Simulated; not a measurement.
# Which way does GaS + MgSe ⇌ GaSe + MgS run?

Plane-wave DFT with scalar-relativistic PAW potentials, cutoff 420 eV, Γ-centred meshes chosen by cell and gap, Gaussian smearing with energies taken to zero width. Every cell was relaxed (cell and atoms) in a run of its own, within the symmetry of its start. Functional: PBE.

Total energies hold large constants for each element; a whole number of eV per atom of each element is taken off below, which cancels in a balanced reaction.

```tsv
compound	lowest structure computed	structures tried	V (Å³/atom)	gap on mesh (eV)	E (eV per formula unit, common shift removed)
GaS	P6_3/mmc	3	25.36	2.03	-1.4005
MgSe	P6_3mc	5	26.92	2.56	-2.4025
GaSe	R3m	6	28.70	1.34	-1.2886
MgS	Fm-3m	3	17.88	2.76	-2.7488
```

Question: Work out the reaction energy at 0 K.

Answer: ΔE = E(GaSe) + E(MgS) − E(GaS) − E(MgSe) = -0.234 eV, or -23 kJ per mole of reaction (-59 meV/atom). The right side is lower: Ga takes Se and Mg takes S. All four are computed as solids; where they are solids at ordinary conditions entropy changes little. A lower structure that wasn't tried would shift the value, and mixed crystals may lie lower than either side. This functional puts MgSe lowest in P6_3mc, which isn't its usual phase at room temperature.

Each cell of GaS, GaSe holds layers, and where no dispersion correction was added their binding is poorly described.

Cost: 4 timed runs behind this (PBE cell relaxation; inputs of 2 to 8 atoms) took 1.4 s to 7 min of wall time each, on 1 to 4 threads of various AMD EPYC, Arm Neoverse and Intel Xeon processors. Launch command of the longest: `dft run input.yaml --threads 1 --pin off --max-ram 2560MiB --backend cpu --events-out ev --progress --plain --runs-dir out`. The hosts were shared, and the program was a development build.
